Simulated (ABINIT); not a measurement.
BaAs2Pd2:

```
Ba Pd As
1.0
     4.37614    0.00000    0.00000
     0.00000    4.37614    0.00000
     0.00000    0.00000    5.78548
Ba Pd As
1 2 2
Direct
  0.00000 0.00000 0.00000
  0.00000 0.50000 0.50000
  0.50000 0.00000 0.50000
  0.50000 0.50000 0.27529
  0.50000 0.50000 0.72471
```

The cell is a database's computed one.

Base run:

| Quantity | Value |
| --- | --- |
| Program | ABINIT 10.8.3 (patched build) |
| Functional | LDA |
| Potentials or basis | JTH PAW LDA v2.0 |
| Cutoff | 626 eV |
| k mesh | 5 × 5 × 4 |
| Occupations | fermi-dirac, width 0.05 eV |
| Spin | no spin polarisation |

Its results: band gap on the k mesh none (metal or under the smearing width); pressure -4.0 GPa; largest force 0.037 eV/Å.

Problem. The run is repeated on the same cell with these changes: functional from LDA to PBE; potentials or basis from JTH PAW LDA v2.0 to JTH PAW PBE v2.0. What comes out?

Solution. Band gap on the k mesh none (metal or under the smearing width); pressure 2.8 GPa; largest force 0.522 eV/Å.

Caveats: this set's barium file shifts pressures by 1.5 GPa and gaps by 0.1 eV against other sets.

Wall-clock times with 5 atoms in the input: PBE single point, 4.4 min; LDA single point, 5 min. They ran on one thread of Arm Neoverse V1. Launch command: `abinit run.abi > log 2>&1`. This isn't a like-for-like benchmark. The hosts were shared, so the times are rough.
